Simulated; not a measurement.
**Al₂Ru: a faulty run and its cure**

Intended: Al₂Ru, PBEsol, plane waves and PAW. The input:

```yaml
crystal:
  lattice:
    - [-1.56042162, 1.56042162, 4.22180559]
    - [1.56042162, -1.56042162, 4.22180559]
    - [1.56042162, 1.56042162, -4.22180559]
  atoms:
    - { symbol: Al, position: [0.65920219, 0.65920219, 0.0] }
    - { symbol: Al, position: [0.34079781, 0.34079781, 0.0] }
    - { symbol: Ru, position: [0.0, 0.0, 0.0] }
basis:
  ecutwfc: 130
kpoints:
  mp_grid: { grid: [18, 18, 18] }
hamiltonian:
  xc: pbesol
scf:
  occupations: { method: gaussian, width: 0.1 }
  max_iter: 81
output:
  forces: true
  stress: true
  eigenvalues: true
```

Command:

```bash
dft run input.yaml --threads 1 --pin off --max-ram 2560MiB --backend cpu --events-out ev --progress --plain --runs-dir out
```

The program printed (HF is the Harris–Foulkes energy, dr2 the density residual in eV):

```text
Basis set: ecut = 130 eV, 139 PW (Γ), FFT grids on a1+a3, a2+a3, a3, exchange–correlation on 30×30×36 points (8 copies of the dense FFT grid, shifted against one another)
Bands: 15, of which v1, the nominal top of the filled ones, is band 11 counted from 1 (10 counted from 0)
Symmetry: 16 space group operations
Space group: I4/mmm (ITA 139), of the structure as read, at distance tolerance 3.5e-5 Å
k-points: 480 of 5832
PAW frozen core: Al, regenerated for the run's functional, and the local potential with it (the file was generated under x = pbe(κ = 0.804, μ = 0.2195), c = pbe(β = 0.0667))
PAW frozen core: Ru, regenerated for the run's functional, and the local potential with it (the file was generated under x = pbe(κ = 0.804, μ = 0.2195), c = pbe(β = 0.0667))
Initial density: superposition of atomic densities, corrected by the library's trained network
SCF iter   1: HF=-6807.937531 eV  Δρ=3.96e-1  dr2=6.99e1
SCF iter   2: HF=-6793.244599 eV  Δρ=2.64e-1  dr2=3.24e1
SCF iter   3: HF=-6781.698034 eV  Δρ=2.46e-2  dr2=2.16e-1
SCF iter   4: HF=-6781.675420 eV  Δρ=4.86e-3  dr2=6.70e-3
SCF iter   5: HF=-6781.674755 eV  Δρ=1.18e-3  dr2=4.83e-4
SCF iter   6: HF=-6781.674584 eV  Δρ=1.72e-4  dr2=1.20e-5
SCF iter   7: HF=-6781.673738 eV  Δρ=2.43e-5  dr2=2.09e-7
SCF iter   8: F=-6781.673738 eV  HF=-6781.673738 eV  Δρ=5.14e-6  dr2=1.40e-8
the search or the solves at the SCF's close seem to have found levels that the self-consistency loop had missed (the run counts 3). By its estimate they hold under 1e-12 electrons; where the run keeps them, the occupations were computed again with them
SCF 1 converged in 8 iterations: F = -6781.673738 eV  dr2 = 1.40e-8
SCF converged after 8 iterations
Free energy (F): -6781.673738 eV
E sigma→0 (E₀):  -6781.671575 eV
Entropy (-TS):   -0.004327 eV (-1.442 meV/atom)
Fermi energy:    14.615069 eV
--- Forces (eV/Å), atoms counted from 1 ---
  atom   1  Al     0.00000000    -0.00000000     0.58930039
  atom   2  Al     0.00000000    -0.00000000    -0.58930039
  atom   3  Ru    -0.00000000     0.00000000    -0.00000000
--- Stress (GPa, compression-positive) ---
       -6.178602      -0.000000      -0.000000
       -0.000000      -6.178602       0.000000
        0.000000       0.000000       3.118204
  P = ⅓ Tr σ = -3.0797 GPa (-30.797 kbar)
```

Question: What is the cause?
A. A smearing that washes the moments out
B. A charge on a gapped cell under fixed occupations
C. A key that the program doesn't know
D. A cutoff far under the potentials' need
E. An SCF threshold too tight for the iterations allowed

Answer: D. The plane waves can't represent the pseudo-wavefunctions. The cure is the recommended cutoff.

Fix (which also takes the iteration limit of the reference run):

```diff
 basis:
-  ecutwfc: 130
+  ecutwfc: 420
 scf:
-  max_iter: 81
```

The mended run converges, with a pressure of -0.43 GPa, a largest force of 0.049 eV/Å, no gap. The faulty run's energy lay 28.63 eV per atom higher.

The mended run took 22 s on 1 thread of Arm Neoverse V1, on a shared host, peak memory 0.49 GiB.